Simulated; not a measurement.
Crystal: TaP.

```xyz
4
Lattice="-1.6625 1.6625 5.7007 1.6625 -1.6625 5.7007 1.6625 1.6625 -5.7007" Properties=species:S:1:pos:R:3 pbc="T T T"
Ta    0.0000    0.0000    8.5463
Ta    1.6625    0.0000    5.6960
P     0.0000    0.0000    1.8974
P     0.0000    1.6625    4.7477
```

The cell is a database's computed one.

```yaml
Program: an electronic-structure code
Task: relaxation of cell and atoms
Functional: RPBE
Dispersion: D3(BJ)
Potentials_or_basis: built-in PAW
Cutoff: "420 eV (not typed: the program's choice for these potentials)"
k_mesh: 11 × 11 × 11
Occupations: fermi-dirac, width 0.05 eV
Spin: no spin polarisation
```

At the start: volume 15.76 Å³/atom.

Task: Where does the relaxation end?

Result: It ends after 7 steps and the volume is 13.51 Å³/atom (-14.2 %); space group I4_1md (No. 109, to 0.05 Å).

Step by step:
```
step  energy change (eV)  largest force (eV/Å)  volume (Å³)
   1              0.0000                0.0169        63.02
   2             -1.0097                0.0829        55.39
   3             -1.0404                0.1504        53.58
   4             -1.0575                0.0070        54.05
   5             -1.0577                0.0018        54.06
   6             -1.0577                0.0007        54.05
   7             -1.0558                0.0006        54.05
```

Final structure:
```
CELL_PARAMETERS angstrom
-1.60182 1.60182 5.26583
1.60182 -1.60182 5.26583
1.60182 1.60182 -5.26583
ATOMIC_POSITIONS crystal
Ta 0.74781 0.74781 0.00000
Ta 0.49781 0.99781 0.50000
P 0.16819 0.16819 0.00000
P 0.91819 0.41819 0.50000
```

Caveat: the plane-wave basis is chosen anew once the cell has moved, so the energies of steps on either side of that aren't comparable; the PAW data sets come from PBE, with cores solved anew for the run's functional, which leaves a small shift of forces and pressure.

The RPBE+D3(BJ) cell relaxation behind this (4 atoms in its input) took 33 s (wall time) on 2 threads of Intel Xeon Platinum 8375C (Ice Lake), with a peak memory of 0.56 GiB. Launch command: `dft run input.yaml --threads 2 --pin off --max-ram 5632MiB --backend cpu --events-out ev --progress --plain --runs-dir out`. The host was shared, so the time is rough. The program was a development build.
